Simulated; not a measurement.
Here is an input file for ZrMo2, space group Fd-3m. Write the same calculation for the Python package.

```yaml
crystal:
  lattice:
    - [0.0, 3.79, 3.79]
    - [3.79, 0.0, 3.79]
    - [3.79, 3.79, 0.0]
  atoms:
    - { symbol: Zr, position: [0.0, 0.0, 0.0] }
    - { symbol: Zr, position: [0.25, 0.25, 0.25] }
    - { symbol: Mo, position: [0.625, 0.625, 0.625] }
    - { symbol: Mo, position: [0.125, 0.625, 0.625] }
    - { symbol: Mo, position: [0.625, 0.625, 0.125] }
    - { symbol: Mo, position: [0.625, 0.125, 0.625] }
kpoints:
  mp_grid: { grid: [7, 7, 7] }
  band_path:
    path:
      - [0.375, 0.375, 0.75]
      - [0.0, 0.0, 0.0]
      - [0.5, 0.5, 0.5]
      - [0.5, 0.25, 0.75]
      - [0.5, 0.0, 0.5]
    npoints: 8
hamiltonian:
  xc: pbesol
scf:
  max_iter: 60
  n_extra_bands: 8
  occupations: { method: fermi_dirac }
output:
  eigenvalues: true
```

On the command line:
```console
$ dft run input.yaml --threads 1 --pin off --max-ram 3072MiB --backend cpu --events-out ev --progress --plain --runs-dir out
scf.n_extra_bands = 8 over 40 filled bands (N_el = 80.0): the run solves 48 bands
Engine: dft, aarch64-unknown-linux-gnu
Pseudopotentials: kind: paw
Pseudopotential: Zr, paw, valence charge 12, recommended cutoff 420 eV (normal), Zr.paw
Pseudopotential: Mo, paw, valence charge 14, recommended cutoff 420 eV (normal), Mo.paw
Functional definition: PBEsol
  exchange = pbesol_x
  correlation = pbesol_c
Crystal: 6 atoms, lattice volume = 108.880 Å³
Basis set: ecut = 420 eV, 2109 PW (Γ)
Bands: 48, of which v1, the nominal top of the filled ones, is band 40 counted from 1 (39 counted from 0)
Symmetry: 48 space group operations
Space group: Fd-3m (ITA 227), of the structure as read, at distance tolerance 4.8e-5 Å
k-points: 20 of 343
Non-local potential: Zr, projectors of the file, l = 0: 3, l = 1: 2, l = 2: 2, l = 3: 2
Non-local potential: Mo, projectors of the file, l = 0: 3, l = 1: 2, l = 2: 2, l = 3: 1
PAW form: soft (Blöchl's): semilocal exchange-correlation on the pseudo side does not see the compensation charge
PAW frozen core: Zr, regenerated for the run's functional, and the local potential with it (the file was generated under x = pbe(κ = 0.804, μ = 0.2195149727645171), c = pbe(β = 0.06672455060314922))
PAW frozen core: Mo, regenerated for the run's functional, and the local potential with it (the file was generated under x = pbe(κ = 0.804, μ = 0.2195149727645171), c = pbe(β = 0.06672455060314922))
PAW one-centre angular grid: Zr, 590 points (default); XC on 64 Gauss nodes
PAW one-centre angular grid: Mo, 590 points (default); XC on 64 Gauss nodes
Initial density: superposition of atomic densities (neutral atoms: chi_scale 0, normalization atom), corrected by the library's trained network
Initial wavefunctions: pseudopotential atomic-orbital guess
Functional: x = pbesol(κ = 0.804, μ = 0.12345679012345678), c = pbesol(β = 0.046)
SCF iter   1: F=—  HF=-27847.967019 eV  |F-HF|=—  |Δ(HF+E_count)|=         —  Δρ=6.10e-3  dr2=5.77e-2  ethr=1.77e-3  ⟨swp⟩=4.8  Hψ=3162  notcnv=0
preconditioner: auto → Kerker (q_TF=auto, 2.592 Å⁻¹)  [metal: Δε(μ)=0.030 eV  Ē_g=3.667 eV  σ=0.100 eV  W_gap=0.08  n_scr=26 (ndim 8)  ℏωp=20.1 eV  f_vac=0.000  D(μ)=3.51/eV (n_scr^D=26)]
SCF iter   2: F=—  HF=-27847.955614 eV  |F-HF|=—  |Δ(HF+E_count)|=   1.14e-2  Δρ=3.47e-3  dr2=2.00e-2  ethr=7.21e-5  ⟨swp⟩=1.3  Hψ=1153  notcnv=0
SCF iter   3: F=—  HF=-27847.949673 eV  |F-HF|=—  |Δ(HF+E_count)|=   5.94e-3  Δρ=4.62e-4  dr2=1.14e-4  ethr=2.51e-5  ⟨swp⟩=2.0  Hψ=1323  notcnv=0
SCF iter   4: F=—  HF=-27847.949674 eV  |F-HF|=—  |Δ(HF+E_count)|=   1.01e-6  Δρ=1.09e-4  dr2=1.59e-5  ethr=1.42e-7  ⟨swp⟩=2.0  Hψ=1793  notcnv=0
SCF iter   5: F=—  HF=-27847.949669 eV  |F-HF|=—  |Δ(HF+E_count)|=   5.27e-6  Δρ=1.65e-5  dr2=2.86e-7  ethr=1.99e-8  ⟨swp⟩=2.0  Hψ=1250  notcnv=0
SCF iter   6: F=-27847.949669 eV  HF=-27847.949669 eV  |F-HF|=1.38e-8  |Δ(HF+E_count)|=   4.96e-8  Δρ=4.86e-6  dr2=2.47e-8  ethr=1.25e-10  ⟨swp⟩=4.0  Hψ=2271  notcnv=0
SCF 1 converged in 6 iterations: F = -27847.949669 eV  dr2 = 2.47e-8
  greatest PAW one-centre occupation: 0.999 electrons in one spin orbital (limit 2), on the Mo atom at site 4 (counted from 0), in its partial waves of l = 0
NSCF: frozen V_eff on 33 k-points
SCF converged after 6 iterations
Free energy (F): -27847.949669 eV
Harris-Foulkes:  -27847.949669 eV  (|F-HF|=1.38e-8)
Internal energy: -27847.827588 eV  (E = F + TS)
E sigma→0 (E₀):  -27847.888629 eV
Entropy (-TS):   -0.122080 eV (-20.347 meV/atom)
Fermi energy:    17.565678 eV
--- Per-component energies (eV) ---
  E_band       = -489.928494
  E_kinetic    = 2428.059729
  E_local      = -4928.590925  (includes V_loc(G=0)·N_el)
  E_nonlocal   = 741.898858
  E_hartree    = 1653.285876
  E_xc         = -1049.913775
  E_vxc        = -1293.690569  (∫ρ·V_xc dr)
  E_paw        = -18375.498030  (= ΣΔE_a)
  E_vpaw       = -744.171955  (= ΣTr[D̂ρ^β])
  E_aug_tail   = 0.000202  (compensation charges beyond the density's cutoff)
  E_ewald      = -8318.238162
  E_core_change = 1.168638  (= ΣΔE_core)
  E_smearing   = -0.122080  (= −TS)
  E_closure    = -0.000000  (closes the sum)
  Σ components = -27847.949669   (vs F -27847.949669, Δ=0.00e0)
--- Band table (eV; the first three rows and the last of 20) ---
  k-point 0: bands = ["-43.0826", "-42.8020", "-42.8020", "-42.8020", "-30.8156", "-30.7454", "-18.2644", "-17.4651", "-17.4651", "-17.4651", "-17.2090", "-17.2090", "-16.5915", "-16.5915", "-16.5915", "-16.4193", "-16.4193", "-16.4193", "-8.9625", "-8.9625", "-8.9625", "-8.7272", "-8.7272", "-8.7272", "11.2480", "12.3129", "13.6656", "13.6656", "13.6656", "14.8433", "14.8433", "14.8433", "15.1199", "15.1199", "16.9921", "16.9921", "17.9111", "17.9111", "17.9111", "18.3467", "18.3467", "18.3467", "18.8761", "18.8761", "19.3517", "19.3517", "19.3517", "20.8593"]
  k-point 1: bands = ["-43.0726", "-42.8126", "-42.8021", "-42.8021", "-30.8132", "-30.7480", "-18.2123", "-17.4496", "-17.4410", "-17.4410", "-17.1968", "-17.1968", "-16.6224", "-16.6224", "-16.5914", "-16.4975", "-16.4291", "-16.4291", "-8.9636", "-8.9636", "-8.9554", "-8.7371", "-8.7249", "-8.7249", "11.4794", "12.4884", "13.7475", "13.7879", "13.7879", "14.6631", "14.8901", "14.8901", "15.2115", "15.2115", "16.9803", "16.9803", "17.5251", "17.6666", "17.6666", "18.3613", "18.3884", "18.3884", "18.8395", "18.8395", "19.3084", "19.4457", "19.4457", "19.8845"]
  k-point 2: bands = ["-43.0463", "-42.8400", "-42.8021", "-42.8021", "-30.8070", "-30.7548", "-18.0856", "-17.3902", "-17.3902", "-17.3888", "-17.1455", "-17.1455", "-16.7201", "-16.7201", "-16.7087", "-16.5913", "-16.4435", "-16.4435", "-8.9660", "-8.9660", "-8.9489", "-8.7494", "-8.7198", "-8.7198", "12.0881", "12.9124", "13.8956", "14.0808", "14.0808", "14.4196", "15.0420", "15.0420", "15.4911", "15.4911", "16.6861", "16.8191", "16.8191", "17.1863", "17.1863", "18.1426", "18.4607", "18.4607", "18.7679", "18.7679", "19.0061", "19.2144", "19.6069", "19.6069"]
  k-point 19: bands = ["-42.9634", "-42.9246", "-42.8024", "-42.8023", "-30.7863", "-30.7763", "-17.6972", "-17.5085", "-17.2369", "-17.2126", "-17.0983", "-17.0700", "-16.9110", "-16.9088", "-16.7629", "-16.7185", "-16.6016", "-16.5183", "-9.0025", "-8.9869", "-8.8647", "-8.8221", "-8.7003", "-8.6924", "13.7217", "14.0194", "14.1520", "14.2557", "14.7588", "15.1359", "15.1930", "15.3021", "15.5034", "15.5905", "15.8254", "16.0471", "16.3959", "16.4849", "16.8065", "16.9954", "17.1844", "17.6979", "18.2472", "18.2789", "19.5713", "19.8012", "20.0367", "20.1319"]
```

The cells in order, each with its output:

In [1]:
```python
import dft as az
from ase import Atoms
import numpy as np
```

In [2]:
```python
atoms = Atoms(
    ['Zr', 'Zr', 'Mo', 'Mo', 'Mo', 'Mo'],
    scaled_positions=[
        (0.0, 0.0, 0.0),
        (0.25, 0.25, 0.25),
        (0.625, 0.625, 0.625),
        (0.125, 0.625, 0.625),
        (0.625, 0.625, 0.125),
        (0.625, 0.125, 0.625),
    ],
    cell=[
        (0.0, 3.79, 3.79),
        (3.79, 0.0, 3.79),
        (3.79, 3.79, 0.0),
    ],
    pbc=True,
)
structure = az.Crystal.from_ase(atoms)
```

In [3]:
```python
structure.resolved().sites[-1]
```
Out [3]:
```text
Site(symbol='Mo', position=(0.6249999999999999, 0.12500000000000003, 0.625), moment=None, axis=None, held=None, saved=None)
```

In [4]:
```python
# vertices of the path, as fractions of the reciprocal vectors
path = [
    ('K', (0.375, 0.375, 0.75)),
    ('G', (0.0, 0.0, 0.0)),
    ('L', (0.5, 0.5, 0.5)),
    ('W', (0.5, 0.25, 0.75)),
    ('X', (0.5, 0.0, 0.5)),
]
calc = structure.calculation()
calc = calc.functional(az.Functional.PBESOL)
calc = calc.kpoints(7, 7, 7)
calc = calc.occupations(az.OccupationsMethod.FERMI_DIRAC)
calc = calc.scf(max_iterations=60).band_structure([point for _, point in path], intervals=8)
calc = calc.scf(extra_bands=8).band_table()
out = calc.run(threads=1)
rep = out.report
```
```text
DeckWarning: basis.ecutwfc = 420 eV, auto-derived from the records' recommended cutoffs: set by Zr (normal level)
```

In [5]:
```python
rep['n_electrons']
```
Out [5]:
```text
80.0
```

In [6]:
```python
energy = rep['free_energy_ev']
print('ZrMo2: {:.6f} eV = {:.6f} Ry = {:.6f} Ha'.format(energy, energy / 13.605693, energy / 27.211386))
print('Fermi level {:.4f} eV, {} k-points, {} symmetry operations'.format(rep['fermi_energy_ev'], rep['n_kpoints'], rep['n_symmetry_ops']))

print('band  energy (eV)  occupation, at k =', rep['kpoints_frac'][0])
for band, (e, occ) in enumerate(zip(rep['eigenvalues_ev'][0], rep['occupations'][0]), start=1):
    print(f'{band:4d} {e:12.4f} {occ:9.4f}')
```
```text
ZrMo2: -27847.949669 eV = -2046.786567 Ry = -1023.393284 Ha
Fermi level 17.5657 eV, 20 k-points, 48 symmetry operations
band  energy (eV)  occupation, at k = [0.0, 0.0, 0.0]
   1     -43.0826    2.0000
   2     -42.8020    2.0000
   3     -42.8020    2.0000
   4     -42.8020    2.0000
   5     -30.8156    2.0000
   6     -30.7454    2.0000
   7     -18.2644    2.0000
   8     -17.4651    2.0000
   9     -17.4651    2.0000
  10     -17.4651    2.0000
  11     -17.2090    2.0000
  12     -17.2090    2.0000
  13     -16.5915    2.0000
  14     -16.5915    2.0000
  15     -16.5915    2.0000
  16     -16.4193    2.0000
  17     -16.4193    2.0000
  18     -16.4193    2.0000
  19      -8.9625    2.0000
  20      -8.9625    2.0000
  21      -8.9625    2.0000
  22      -8.7272    2.0000
  23      -8.7272    2.0000
  24      -8.7272    2.0000
  25      11.2480    2.0000
  26      12.3129    2.0000
  27      13.6656    2.0000
  28      13.6656    2.0000
  29      13.6656    2.0000
  30      14.8433    2.0000
  31      14.8433    2.0000
  32      14.8433    2.0000
  33      15.1199    2.0000
  34      15.1199    2.0000
  35      16.9921    1.9936
  36      16.9921    1.9936
  37      17.9111    0.0613
  38      17.9111    0.0613
  39      17.9111    0.0613
  40      18.3467    0.0008
  41      18.3467    0.0008
  42      18.3467    0.0008
  43      18.8761    0.0000
  44      18.8761    0.0000
  45      19.3517    0.0000
  46      19.3517    0.0000
  47      19.3517    0.0000
  48      20.8593    0.0000
```

In [7]:
```python
bands = out.band_structure()
fermi = bands.fermi_energy_ev
print(f'zero of the bands: {fermi:.3f} eV, the Fermi level found on the SCF mesh')
for spin, channel in enumerate(bands.channels):
    print('channel', spin, '- computed levels within 6 eV of the Fermi level')
    for i, (label, _) in enumerate(path):
        levels = channel.eigenvalues_ev[i * 8] - fermi
        print(f'  {label:3s}', ' '.join(f'{e:7.3f}' for e in levels if abs(e) < 6))
```
```text
zero of the bands: 17.566 eV, the Fermi level found on the SCF mesh
channel 0 - computed levels within 6 eV of the Fermi level
  K    -3.959  -3.564  -3.314  -3.307  -2.832  -2.341  -2.304  -2.186  -2.185  -1.940  -1.552  -1.500  -1.437  -1.234  -0.822  -0.509  -0.340   0.303   0.728   0.731   1.789   2.146   2.542   2.662
  G    -5.253  -3.900  -3.900  -3.900  -2.722  -2.722  -2.722  -2.446  -2.446  -0.574  -0.574   0.345   0.345   0.345   0.781   0.781   0.781   1.310   1.310   1.786   1.786   1.786   3.294
  L    -4.832  -3.960  -3.761  -3.201  -3.201  -3.118  -2.212  -2.212  -1.525  -1.525  -1.459  -1.298  -1.298  -0.933  -0.933  -0.800   1.346   1.346   1.453   1.453   1.469   1.469   1.566   2.031
  W    -3.522  -3.522  -3.436  -3.436  -2.651  -2.651  -2.401  -2.401  -1.897  -1.897  -1.713  -1.713  -0.945  -0.945  -0.785  -0.785  -0.248  -0.248   0.678   0.678   2.249   2.249   2.357   2.357
  X    -3.851  -3.851  -3.048  -3.048  -2.700  -2.700  -2.512  -2.512  -1.619  -1.619  -1.284  -1.284  -1.182  -1.182  -1.004  -1.004  -0.513  -0.513   1.384   1.384   1.691   1.691   1.718   1.718
```

Notes:
- These settings explore the input space; cutoff and mesh may be short of convergence.
- Spin is left out of this run.
- The computed bands are complete only to about 1.8 eV above the Fermi level.
- For a metal this k-point mesh is coarse: on a finer one energies can move by several to tens of meV an atom and pressures by half a GPa or more, differences at one mesh by less.
- Only differences from the Fermi energy are physical; the zero of the scale is a convention.
- The starting cell is as deposited in a crystallographic database; the results hold for this polymorph, which needn't be the stable one.
- Gaps and levels are Kohn-Sham values on a finite set of k-points, without spin-orbit coupling.
- Warnings are shown shortened and without file and line.
- Wall time of the script: 11 s on 1 thread of Arm Neoverse V1 (shared host), peak memory 0.46 GiB.

(Lines on the test bed's own set-up are left out of the output.)
